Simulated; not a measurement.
# Ti: the effect of functional

Ti:

```
Ti
1.0
     4.65695    0.00000    0.00000
    -2.32848    4.03304    0.00000
     0.00000    0.00000    2.88167
Ti
3
Cartesian
  2.3285 1.3443 1.4408
  0.0000 2.6887 1.4408
  0.0000 0.0000 0.0000
```

This isn't the form of Ti at room conditions, which is hcp.

The cell isn't the ideal one: volume scaled by 1.06.

Alike in all runs:

```yaml
Program: an electronic-structure code
Task: single point
Potentials_or_basis: all-electron LAPW, scalar-relativistic
Cutoff: 232 eV (chosen from the basis error)
Basis_error_allowed: 0.002 eV/atom
k_mesh: 7 × 7 × 9
Occupations: fermi-dirac, width 0.05 eV
Spin: no spin polarisation
```

**Question.** One run gave: pressure -9.3 GPa. Which functional did it use?
A. PBEsol
B. r2SCAN
C. LDA

**Answer.** A.

```csv
functional,pressure (GPa)
LDA,-13.1
PBEsol,-9.3
r2SCAN,-6.3
```

Wall time of the runs with 3 atoms in the input: LDA single point, 8.6 s; PBEsol single point, 9.6 s; r2SCAN single point, 11 s. They ran on 2 threads of AMD EPYC 7R43 (Zen 3). Each time covers all that its run computed. The hosts were shared, and the program was a development build.
